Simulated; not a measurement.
Crystal: Cu.

```xyz
1
Lattice="-1.4428 1.4428 1.3761 1.4428 -1.4428 1.3761 1.4428 1.4428 -1.3761" Properties=species:S:1:pos:R:3 pbc="T T T"
Cu    0.0000    0.0000    0.0000
```

This isn't the form of Cu at room conditions, which is fcc.

Program: an electronic-structure code. Alike in all runs: no spin polarisation; cell as given.

Q: Order these runs on this cell by their pressure, lowest first.
A. level revPBE+U; potentials or basis JTH PAW; U Cu d U = 3.5 eV; k mesh 13 × 13 × 13; cutoff (eV) 1350; smearing methfessel-paxton 0.1 eV; hubbard projectors ortho-atomic (the default); double counting fll (the default); mesh quality not flagged
B. level exchange-only PBE; potentials or basis built-in PAW earlier set; k mesh 13 × 13 × 13; cutoff (eV) 700; smearing tetrahedron; mesh quality not flagged
C. level r2SCAN0; potentials or basis built-in PAW; k mesh 8 × 8 × 8; cutoff (eV) 500; smearing fermi-dirac 0.15 eV; mesh quality coarse

A: C (3.0 GPa), A (12.5 GPa), B (30.1 GPa).

Caveats: some runs use coarse meshes; the PAW data sets come from PBE, with cores solved anew for the run's functional, which leaves a small shift of forces and pressure (some runs); U without spin polarisation on a metal has little footing (some runs); the U is typed as a test and isn't derived for this compound (some runs); the thresholds are loose for stress (some runs); the pressure on the cell as given is tens of GPa (some runs); with tetrahedron occupations forces and stress needn't match the slope of the energy (some runs).

Runs at the PBE level aren't shown here.

Time and hardware: 3 timed runs behind this needed 4.1 to 30 s of wall time each, on one thread of Arm Neoverse V2. Launch command: `dft run input.yaml --threads 1 --pin off --max-ram 2560MiB --backend cpu --events-out ev --progress --plain --runs-dir out`. The hosts were shared with other jobs. The program was a development build.
